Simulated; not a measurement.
CuPt:

```
CELL_PARAMETERS angstrom
1.36230 0.78652 4.24445
-1.36230 0.78652 4.24445
0.00000 -1.57305 4.24445
ATOMIC_POSITIONS crystal
Pt 0.50000 0.50000 0.50000
Cu 0.00000 0.00000 0.00000
```

The cell comes from a database or a generator and needn't be the stable form of this composition.

- Program: an electronic-structure code
- Task: relaxation of cell and atoms
- Functional: PBEsol0
- Potentials or basis: built-in PAW
- Cutoff: 420 eV (not typed: the program's choice for these potentials)
- k mesh: 6 × 6 × 6
- Occupations: fermi-dirac, width 0.05 eV
- Spin: no spin polarisation

At the start: volume 13.64 Å³/atom.

Question: Where does the relaxation end?

Answer: It ends after 5 steps and the volume is 13.31 Å³/atom (-2.4 %); space group R-3m (No. 166, to 0.05 Å).

Step by step:
```csv
step,energy change (eV),largest force (eV/Å),volume (Å³)
1,0.0000,0.0000,27.29
2,-0.0096,0.0000,26.32
3,-0.0126,0.0000,26.65
4,-0.0127,0.0000,26.63
5,-0.0117,0.0000,26.63
```

Final structure:
```
CELL_PARAMETERS angstrom
1.34869 0.77867 4.22621
-1.34869 0.77867 4.22621
0.00000 -1.55734 4.22621
ATOMIC_POSITIONS crystal
Pt 0.50000 0.50000 0.50000
Cu 0.00000 0.00000 0.00000
```

Caveat: the k mesh is coarse (spacing up to 0.45 Å⁻¹), so the values aren't converged, least of all with exact exchange; the plane-wave basis is chosen anew once the cell has moved, so the energies of steps on either side of that aren't comparable; the PAW data sets come from PBE, with cores solved anew for the run's functional, which leaves a small shift of forces and pressure.

Cost: the PBEsol0 cell relaxation behind this (2 atoms in its input) took 1.9 min on one NVIDIA H100 GPU, with 2 threads of AMD EPYC 7R13 (Zen 3). The host was shared, so the time is rough. The program was a development build.
